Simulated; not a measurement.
All numbers below come from an electronic-structure code, DFT PBE, scalar-relativistic, plane waves, PAW. All cells share a 420 eV cutoff and Γ-centred k meshes spaced at most about 0.3 Å⁻¹ (about 0.25 or finer for metals, 2π included). No spin polarisation.

These are static total energies at zero pressure.

Two relaxed structures of GaAg₂:

A.

```xyz
9
Lattice="7.8344 0.0000 0.0000 -3.9172 6.7848 0.0000 0.0000 0.0000 2.9380" Properties=species:S:1:pos:R:3 pbc="T T T"
Ga    3.9172    2.2616    0.0000
Ga    0.0000    4.5232    0.0000
Ga    0.0000    0.0000    1.4690
Ag    2.3873    0.0000    0.0000
Ag    2.7235    4.7173    0.0000
Ag   -1.1936    2.0674    0.0000
Ag   -2.4994    4.3292    1.4690
Ag    1.4177    2.4556    1.4690
Ag    4.9989    0.0000    1.4690
```

B.

```xyz
3
Lattice="0.0000 3.0981 3.0981 3.0981 0.0000 3.0981 3.0981 3.0981 0.0000" Properties=species:S:1:pos:R:3 pbc="T T T"
Ga    0.0000    0.0000    0.0000
Ag    1.5490    1.5490    1.5490
Ag    4.6471    4.6471    4.6471
```

Question: Which is lower in energy, and by how much?

Answer: A is lower, by 151 meV/atom. A has space group P-62m (No. 189), 17.4 Å³/atom and no gap on its mesh; B has the fluorite type, space group Fm-3m (No. 225), 19.8 Å³/atom and no gap. Counting all near atoms (those within 1.25 times the shortest distance at each site; a plus sign parts nearer from farther groups; a slash parts the counts of unlike sites), A has Ga 11, Ag 12/13 and B has Ga 8, Ag 4+6. The denser one is the lower, and pressure would at first widen the difference. Origin: A, reached from a Materials Project cell; B, invented.

Cells relaxed within their symmetry can be saddle points.
